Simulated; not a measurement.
All numbers below come from DFT, PBE, PAW with the program's default frozen-core files, scalar-relativistic.

Each compound is held at the geometry listed; prototypes and MP cells needn't be known phases (conventional cell, sites, settings):

GdB2: P6/mmm, a = 3.31 Å, b = 3.31 Å, c = 3.94 Å, α = 90.00°, β = 90.00°, γ = 120.00°; Gd 1a (0.000 0.000 0.000), B 2d (0.333 0.667 0.500); COD 1510702, reported; 13×13×9 k mesh, smearing 0.08 eV, cell moment 7.2 μB from parallel starts
Gd2In: P6_3/mmc, a = 5.41 Å, b = 5.41 Å, c = 6.76 Å, α = 90.00°, β = 90.00°, γ = 120.00°; Gd 2d (0.333 0.667 0.750), Gd 2a (0.000 0.000 0.000), In 2c (0.333 0.667 0.250); COD 1522649, reported; 7×7×5 k mesh, smearing 0.03 eV, cell moment 30.1 μB from parallel starts
GdGa2: P6/mmm, a = 4.22 Å, b = 4.22 Å, c = 4.14 Å, α = 90.00°, β = 90.00°, γ = 120.00°; Gd 1a (0.000 0.000 0.000), Ga 2d (0.333 0.667 0.500); COD 1522685, reported; 10×10×9 k mesh, smearing 0.05 eV, cell moment 7.2 μB from parallel starts

Where the f shell is localised, expect the real compound to differ from this run without U.

Semilocal functionals give too small gaps and can close them; gaps under 0.4 eV may also close off the mesh.

Spin–orbit coupling is left out, though it moves levels of the heavy atoms by tenths of an eV or more.

The table gives the Bader charge on Gd.

```csv
compound,charge,gap
GdB2 (P6/mmm),+1.38 e,none
"Gd2In (P6_3/mmc, site d)",?,none
GdGa2 (P6/mmm),+1.38 e,none
"Gd2In (P6_3/mmc, site a)",?,none
```

Q: What belongs in the row "Gd2In (P6_3/mmc, site d)", column "charge"?

A: +0.94 e.

Q: Fill in "charge" for the row "Gd2In (P6_3/mmc, site a)".

A: +0.76 e.

Cost: 3 timed runs behind this (inputs of 3 to 6 atoms) needed 28 to 57 s of wall time each, on 1 to 2 threads (processor not recorded). The program was a development build.
